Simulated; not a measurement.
## Rb2S: pressure against volume

Rb2S, Fm-3m, a = 7.832 Å. The structure is a COD entry; whether it is the stable form wasn't checked. The program: PBE, PAW, 420 eV, Γ-centred 6×6×6 mesh on 3 atoms, Gaussian smearing 0.02 eV; no spin polarisation. Symmetry fixes shape and atoms, so the cell is only scaled; pressure is positive in compression.

```tsv
V (Å³/atom)	P (GPa)
35.235	?
36.437	1.83
37.638	1.12
38.839	0.52
40.040	0.00
41.242	-0.43
42.443	-0.80
44.044	-1.21
```

Take V0 = 40.040 Å³/atom, fit the third-order Birch–Murnaghan form to the other rows, and predict the missing pressure.

With the Eulerian strain f = ½[(V0/V)^(2/3) − 1] and y = P/[3f(1 + 2f)^(5/2)], the form is the line y = B0 + 1.5 B0 (B0′ − 4) f. Rows (f, y): 0.03244, 16.07; 0.02105, 16.00; 0.01026, 16.06; -0.00976, 15.43; -0.01906, 15.42; -0.03078, 15.36. Means f = 0.0006917, y = 15.723; Σ(Δf)² = 0.003004, ΣΔfΔy = 0.04035; the slope is their ratio. y = 15.71 + 13.43 f GPa, so B0 = 15.7 GPa and B0′ = 4 + 2 × (13.43)/(3 × 15.71) = 4.57. At V = 35.235, f = 0.04448, y = 16.307 and P = 2.69 GPa. The run gave 2.66 GPa, so the fit is 0.03 GPa too high, a small miss on the scale of the series.

Cost: 8 runs of about 0.39 core-minutes in all, on Intel Xeon Platinum 8488C (Sapphire Rapids) (shared hosts).